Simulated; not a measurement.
## SCF log, Ni

Ni is taken as a measured crystal structure (space group Fm-3m), 1 atom in the cell. Source: COD entry 4320507; the sample's temperature and pressure aren't taken into account, and it need not be the stable phase.

Level of theory: DFT, r2SCAN, PAW, plane waves, scalar-relativistic.

The input:

```yaml
crystal:
  lattice:
    - [0.0, 1.76827, 1.76827]
    - [1.76827, 0.0, 1.76827]
    - [1.76827, 1.76827, 0.0]
  atoms:
    - { symbol: Ni, position: [0.0, 0.0, 0.0], spin: 2.0 }
magnetization:
  spin_polarized: true
hamiltonian:
  xc: r2scan
  pseudopotentials: { kind: paw }
basis:
  ecutwfc: 500
kpoints:
  mp_grid: { grid: [12, 12, 12] }
scf:
  occupations: { method: gaussian, width: 0.05 }
  lower_state_search: "off"
  algorithm: density_mixing
  max_iter: 80
  mixing: { algorithm: anderson, ndim: 1, beta: 0.1, preconditioner: none }
output:
  forces: true
  stress: true
```

Command:
```sh
dft run input.yaml --threads 2 --pin off --max-ram 5120MiB --backend cpu --events-out ev --progress --plain --runs-dir out
```

What the program printed (shortened):

```
Pseudopotentials: kind: paw
Pseudopotential: Ni, paw, valence charge 18, recommended cutoff 500 eV (meta_gga), Ni.paw
Functional definition: r2SCAN
Crystal: 1 atoms, lattice volume = 11.058 Å³
Basis set: ecut = 500 eV, 283 PW (Γ), exchange–correlation on 80×80×80 points (64 copies of the dense FFT grid, shifted against one another)
Bands: 14, of which v1, the nominal top of the filled ones, is band 9 counted from 1 (8 counted from 0)
Symmetry: 48 space group operations
Space group: Fm-3m (ITA 225), of the structure as read, at distance tolerance 2.2e-5 Å
Magnetic group: BNS 225.116 (UNI 1618), of the structure as read, at distance tolerance 2.2e-5 Å
k-points: 72 of 1728
Non-local potential: Ni, projectors of the file, l = 0: 3, l = 1: 2, l = 2: 3, l = 3: 1
PAW frozen core: Ni, regenerated for the run's functional (the file was generated under x = pbe(κ = 0.804, μ = 0.2195149727645171), c = pbe(β = 0.06672455060314922))
Initial density: superposition of atomic densities (chi_scale 0.1, normalization cell)
Starting moments: Σ|m| = 2 μB on 1 of 1 site
Initial wavefunctions: pseudopotential atomic-orbital guess
Functional: x = r2scan, c = r2scan; τ floored in thin density (d = 2e-4 eV/Å³)
iter 1 solved again at ethr=1.36e-4 eV; its pass at ethr=3.10e-3 eV (dr2=2.45e-2 eV) is discarded
SCF iter   1: F=-5845.163318 eV  HF=-5844.867040 eV  |F-HF|=2.96e-1  |Δ(HF+E_count)|=         —  Δρ=1.06e-1 (↑8.71e-2 ↓1.06e-1)  dr2=2.41e-2  dr2_τ=1.62e-2  dr2_m=9.37e-1  M=1.064 μB ∫|m|=1.197 μB  β_m=0.21  ethr=1.36e-4  ⟨swp⟩=1.0  Hψ=14751  notcnv=0
Mixer restart at iter 1: flushing history
spin-set hold released at iteration 1 (the charge has settled, or the pull on large starting moments outlasts its swing): the magnetisation degrees of freedom join the quasi-Newton model from the next iteration; the mixer history was flushed
SCF iter   2: F=-5845.182290 eV  HF=-5844.962531 eV  |F-HF|=2.20e-1  |Δ(HF+E_count)|=   9.55e-2  Δρ=9.50e-2 (↑7.13e-2 ↓9.50e-2)  dr2=3.72e-2  dr2_τ=2.55e-3  dr2_m=6.91e-1  M=1.019 μB ∫|m|=1.152 μB  β_m=0.23  ethr=1.34e-4  ⟨swp⟩=2.8  Hψ=4726  notcnv=0
SCF iter   3: F=-5845.195876 eV  HF=-5844.995700 eV  |F-HF|=2.00e-1  |Δ(HF+E_count)|=   3.32e-2  Δρ=7.43e-2 (↑5.61e-2 ↓7.43e-2)  dr2=2.24e-2  dr2_τ=1.64e-3  dr2_m=4.23e-1  M=1.002 μB ∫|m|=1.152 μB  β_m=0.26  ethr=1.34e-4  ⟨swp⟩=2.0  Hψ=4098  notcnv=0  defer=7
SCF iter   4: F=-5845.205373 eV  HF=-5845.004974 eV  |F-HF|=2.00e-1  |Δ(HF+E_count)|=   9.27e-3  Δρ=5.73e-2 (↑4.24e-2 ↓5.73e-2)  dr2=1.53e-2  dr2_τ=1.03e-3  dr2_m=2.45e-1  M=0.983 μB ∫|m|=1.150 μB  β_m=0.31  ethr=1.24e-4  ⟨swp⟩=2.0  Hψ=3373  notcnv=0  defer=9
SCF iter   5: F=-5845.207363 eV  HF=-5844.996439 eV  |F-HF|=2.11e-1  |Δ(HF+E_count)|=   8.54e-3  Δρ=4.05e-2 (↑2.86e-2 ↓4.05e-2)  dr2=1.01e-2  dr2_τ=5.77e-4  dr2_m=1.15e-1  M=0.981 μB ∫|m|=1.157 μB  β_m=0.39  ethr=8.50e-5  ⟨swp⟩=2.0  Hψ=3832  notcnv=0  defer=9
SCF iter   6: F=-5845.218832 eV  HF=-5844.976917 eV  |F-HF|=2.42e-1  |Δ(HF+E_count)|=   1.95e-2  Δρ=3.19e-2 (↑2.00e-2 ↓3.19e-2)  dr2=1.03e-2  dr2_τ=4.06e-4  dr2_m=6.25e-2  M=0.939 μB ∫|m|=1.140 μB  β_m=0.40  ethr=5.63e-5  ⟨swp⟩=1.9  Hψ=3760  notcnv=0  defer=9
SCF iter   7: F=-5845.234659 eV  HF=-5844.970850 eV  |F-HF|=2.64e-1  |Δ(HF+E_count)|=   6.07e-3  Δρ=2.97e-2 (↑1.66e-2 ↓2.97e-2)  dr2=1.25e-2  dr2_τ=3.60e-4  dr2_m=4.82e-2  M=0.880 μB ∫|m|=1.110 μB  β_m=0.40  ethr=5.63e-5  ⟨swp⟩=1.9  Hψ=2955  notcnv=0  defer=9
SCF iter   8: F=-5845.245205 eV  HF=-5844.970727 eV  |F-HF|=2.74e-1  |Δ(HF+E_count)|=   1.23e-4  Δρ=2.56e-2 (↑1.29e-2 ↓2.56e-2)  dr2=1.24e-2  dr2_τ=2.99e-4  dr2_m=3.15e-2  M=0.841 μB ∫|m|=1.093 μB  β_m=0.40  ethr=5.63e-5  ⟨swp⟩=1.9  Hψ=3006  notcnv=0  defer=9
[... 62 iterations left out ...]
SCF iter  71: F=-5845.279458 eV  HF=-5845.279418 eV  |F-HF|=3.95e-5  |Δ(HF+E_count)|=   6.84e-6  Δρ=7.56e-5 (↑4.48e-5 ↓7.56e-5)  dr2=1.71e-7  dr2_τ=4.46e-9  dr2_m=2.44e-7  M=0.747 μB ∫|m|=0.939 μB  β_m=0.40  ethr=1.13e-9  ⟨swp⟩=2.1  Hψ=2117  notcnv=0  defer=24
SCF iter  72: F=-5845.279458 eV  HF=-5845.279424 eV  |F-HF|=3.40e-5  |Δ(HF+E_count)|=   5.89e-6  Δρ=6.97e-5 (↑4.14e-5 ↓6.97e-5)  dr2=1.44e-7  dr2_τ=3.73e-9  dr2_m=2.10e-7  M=0.747 μB ∫|m|=0.938 μB  β_m=0.40  ethr=9.52e-10  ⟨swp⟩=2.1  Hψ=2145  notcnv=0  defer=24
SCF iter  73: F=-5845.279458 eV  HF=-5845.279429 eV  |F-HF|=2.93e-5  |Δ(HF+E_count)|=   5.07e-6  Δρ=6.43e-5 (↑3.83e-5 ↓6.43e-5)  dr2=1.21e-7  dr2_τ=3.13e-9  dr2_m=1.82e-7  M=0.747 μB ∫|m|=0.938 μB  β_m=0.40  ethr=8.00e-10  ⟨swp⟩=2.1  Hψ=2148  notcnv=0  defer=24
SCF iter  74: F=-5845.279459 eV  HF=-5845.279433 eV  |F-HF|=2.52e-5  |Δ(HF+E_count)|=   4.37e-6  Δρ=5.93e-5 (↑3.54e-5 ↓5.93e-5)  dr2=1.02e-7  dr2_τ=2.62e-9  dr2_m=1.57e-7  M=0.747 μB ∫|m|=0.938 μB  β_m=0.40  ethr=6.72e-10  ⟨swp⟩=2.1  Hψ=2168  notcnv=0  defer=24
SCF iter  75: F=-5845.279459 eV  HF=-5845.279437 eV  |F-HF|=2.17e-5  |Δ(HF+E_count)|=   3.76e-6  Δρ=5.48e-5 (↑3.26e-5 ↓5.48e-5)  dr2=8.61e-8  dr2_τ=2.19e-9  dr2_m=1.35e-7  M=0.747 μB ∫|m|=0.938 μB  β_m=0.40  ethr=5.56e-10  ⟨swp⟩=4.0  Hψ=6203  notcnv=0
SCF iter  76: F=-5845.279459 eV  HF=-5845.279440 eV  |F-HF|=1.87e-5  |Δ(HF+E_count)|=   3.24e-6  Δρ=5.05e-5 (↑3.02e-5 ↓5.05e-5)  dr2=7.18e-8  dr2_τ=1.84e-9  dr2_m=1.17e-7  M=0.747 μB ∫|m|=0.938 μB  β_m=0.40  ethr=4.78e-10  ⟨swp⟩=4.0  Hψ=6088  notcnv=0
SCF iter  77: F=-5845.279459 eV  HF=-5845.279443 eV  |F-HF|=1.61e-5  |Δ(HF+E_count)|=   2.79e-6  Δρ=4.66e-5 (↑2.80e-5 ↓4.66e-5)  dr2=6.02e-8  dr2_τ=1.54e-9  dr2_m=1.01e-7  M=0.747 μB ∫|m|=0.938 μB  β_m=0.40  ethr=3.99e-10  ⟨swp⟩=4.0  Hψ=6078  notcnv=0
SCF iter  78: F=-5845.279459 eV  HF=-5845.279446 eV  |F-HF|=1.39e-5  |Δ(HF+E_count)|=   2.40e-6  Δρ=4.30e-5 (↑2.59e-5 ↓4.30e-5)  dr2=5.06e-8  dr2_τ=1.29e-9  dr2_m=8.73e-8  M=0.747 μB ∫|m|=0.938 μB  β_m=0.40  ethr=3.35e-10  ⟨swp⟩=3.9  Hψ=5955  notcnv=0
SCF iter  79: F=-5845.279460 eV  HF=-5845.279448 eV  |F-HF|=1.20e-5  |Δ(HF+E_count)|=   2.07e-6  Δρ=3.97e-5 (↑2.40e-5 ↓3.97e-5)  dr2=4.25e-8  dr2_τ=1.08e-9  dr2_m=7.55e-8  M=0.747 μB ∫|m|=0.938 μB  β_m=0.40  ethr=2.81e-10  ⟨swp⟩=3.9  Hψ=5921  notcnv=0
SCF iter  80: F=-5845.279460 eV  HF=-5845.279449 eV  |F-HF|=1.03e-5  |Δ(HF+E_count)|=   1.78e-6  Δρ=3.67e-5 (↑2.22e-5 ↓3.67e-5)  dr2=3.58e-8  dr2_τ=9.06e-10  dr2_m=6.52e-8  M=0.747 μB ∫|m|=0.938 μB  β_m=0.40  ethr=2.36e-10  ⟨swp⟩=3.9  Hψ=5845  notcnv=0
Error: did not converge after 80 iterations: onsite_residual = 5.78e-6 (threshold 1.00e-7), under the density mixer `anderson` [...]
```

r2SCAN tends to overstate moments and magnetic energies in itinerant metals. With one magnetic atom in the cell its copies can only be parallel; orders in a larger cell may lie lower. Only one magnetic start was run, with no search, so the state need not be the lowest.

The run took 10 s on 2 threads of Arm Neoverse V1, on a shared host, peak memory 0.26 GiB.
